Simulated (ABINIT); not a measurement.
TaC:

```
Ta C
1.0
     0.00000    2.22300    2.22300
     2.22300    0.00000    2.22300
     2.22300    2.22300    0.00000
Ta C
1 1
Direct
  0.00000 0.00000 0.00000
  0.50000 0.50000 0.50000
```

Program: ABINIT 10.8.3 (patched build). Alike in all runs: potentials or basis JTH PAW PBE v2.0; cell as given; cutoff (eV) 544; smearing fermi-dirac 0.05 eV.

Question: Order these runs on this cell by their pressure, lowest first.
A. level PBEsol; spin off; k mesh 4 × 4 × 4; mesh quality coarse
B. level HCTH407; spin off; k mesh 10 × 10 × 10; mesh quality not flagged
C. level BP86; spin SOC, no magnetisation; k mesh 10 × 10 × 10; mesh quality not flagged
D. level AM05; spin SOC, no magnetisation; k mesh 10 × 10 × 10; mesh quality not flagged
E. level RPBE; spin off; k mesh 10 × 10 × 10; mesh quality not flagged

Answer: B (-4.8 GPa), D (-2.9 GPa), A (0.1 GPa), C (8.2 GPa), E (10.8 GPa).

Caveats: some runs use coarse meshes; the PAW data sets were made with another functional, which shifts forces and pressure a little.

Runs at the PBE level aren't shown here.

Timing: 5 timed runs behind this (inputs of 2 atoms) took 12 s to 3.5 min of wall time each (median 44 s), on one thread of Arm Neoverse V1. Among them: PBEsol single point, 12 s; BP86 band structure with spin-orbit coupling, 3.5 min. Each time covers all that its run computed. The hosts were shared with other jobs.
